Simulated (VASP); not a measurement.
YAu:

```
Y Au
1.0
     3.55900    0.00000    0.00000
     0.00000    3.55900    0.00000
     0.00000    0.00000    3.55900
Y Au
1 1
Cartesian
  1.7795 1.7795 1.7795
  0.0000 0.0000 0.0000
```

| Item | Value |
| --- | --- |
| Program | VASP 6.6.1 |
| Task | relaxation of cell and atoms |
| Functional | PBE |
| Potentials or basis | VASP PAW PBE potentials, release 64 (Y_sv, Au) |
| Cutoff | 600 eV |
| k mesh | 12 × 12 × 12 |
| Occupations | gaussian, width 0.1 eV |
| Spin | no spin polarisation |

At the start: pressure 3.4 GPa; volume 22.54 Å³/atom.

**Question.** How do energy, volume and symmetry change on relaxing?

**Answer.** Over 3 steps the energy falls by 8.5 meV/atom and the volume is 23.37 Å³/atom (+3.7 %); space group Pm-3m (No. 221, to 0.05 Å).

The path:
| step | energy change (eV) | largest force (eV/Å) | pressure (GPa) | volume (Å³) |
| --- | --- | --- | --- | --- |
| 1 | 0.0000 | 0.0000 | 3.39 | 45.08 |
| 2 | -0.0042 | 0.0000 | -2.60 | 48.27 |
| 3 | -0.0170 | 0.0000 | -0.01 | 46.74 |

Final structure:
```cif
data_structure
_symmetry_space_group_name_H-M 'P 1'
_symmetry_Int_Tables_number 1
_cell_length_a 3.6022
_cell_length_b 3.6022
_cell_length_c 3.6022
_cell_angle_alpha 90.000
_cell_angle_beta 90.000
_cell_angle_gamma 90.000
_cell_volume 46.74
loop_
_atom_site_label
_atom_site_type_symbol
_atom_site_fract_x
_atom_site_fract_y
_atom_site_fract_z
_atom_site_occupancy
Y1 Y 0.50000 0.50000 0.50000 1
Au1 Au 0.00000 0.00000 0.00000 1
```

Timing: the PBE cell relaxation behind this (2 atoms in its input) took 64 s of wall time on one MPI rank of Intel Xeon 6975P-C (Granite Rapids). The command was `mpirun -np 1 vasp_std > vasp.out`. The host was shared with other jobs.
